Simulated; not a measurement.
Write the native input for the program that does the following.

```
Task                : relaxation of cell and atoms
Functional          : LDA
Potentials or basis : built-in PAW
Cutoff              : 420 eV (not typed: the program's choice for these potentials)
k mesh              : 6 × 6 × 6
Occupations         : fermi-dirac, width 0.05 eV
Spin                : no spin polarisation
```

Cu2O (Cuprite):

```
CELL_PARAMETERS angstrom
4.26000 0.00000 0.00000
0.00000 4.26000 0.00000
0.00000 0.00000 4.26000
ATOMIC_POSITIONS crystal
Cu 0.75000 0.25000 0.75000
Cu 0.75000 0.75000 0.25000
Cu 0.25000 0.75000 0.75000
Cu 0.25000 0.25000 0.25000
O 0.50000 0.50000 0.50000
O 0.00000 0.00000 0.00000
```

The input as run:

input.yaml

```yaml
crystal:
  lattice:
    - [4.26, 0.0, 0.0]
    - [0.0, 4.26, 0.0]
    - [0.0, 0.0, 4.26]
  atoms:
    - { symbol: Cu, position: [0.75, 0.25, 0.75] }
    - { symbol: Cu, position: [0.75, 0.75, 0.25] }
    - { symbol: Cu, position: [0.25, 0.75, 0.75] }
    - { symbol: Cu, position: [0.25, 0.25, 0.25] }
    - { symbol: O, position: [0.5, 0.5, 0.5] }
    - { symbol: O, position: [0.0, 0.0, 0.0] }
hamiltonian:
  xc: lda
  pseudopotentials: { kind: paw }
kpoints:
  mp_grid: { grid: [6, 6, 6] }
scf:
  occupations: { method: fermi_dirac, width: 0.05 }
output:
  forces: true
  stress: true
relax:
  f_tol: 0.01
  max_steps: 40
  cell: { stress_tol: 0.05 }
```

Potentials or basis: built-in PAW.

Command:

```bash
$ dft run input.yaml --threads 2 --pin off --max-ram 5120MiB --backend cpu --events-out ev --progress --plain --runs-dir out
```

Results of the run:

- Relaxed volume: 12.06 Å³/atom
- Relaxed cell: a = 4.167 Å, b = 4.167 Å, c = 4.167 Å, α = 90.00°, β = 90.00°, γ = 90.00°
- Space group after relaxing (to 0.05 Å): Pn-3m (No. 224)
- Energy gained by relaxing: 23.2 meV/atom
- Ionic steps: 7
- Pressure after relaxing: 0.0 GPa
- Band gap on the k mesh: 0.71 eV

Caveat: the plane-wave basis is chosen anew once the cell has moved, so the energies of steps on either side of that aren't comparable; the pressure holds a Pulay correction of +0.5 GPa for the finite cutoff; the PAW data sets come from PBE, with cores solved anew for the run's functional, which leaves a small shift of forces and pressure.

It took 10 s on 2 threads of INTEL(R) XEON(R) PLATINUM 8581C CPU @ 2.10GHz (Emerald Rapids), on a shared host, peak memory 0.45 GiB.
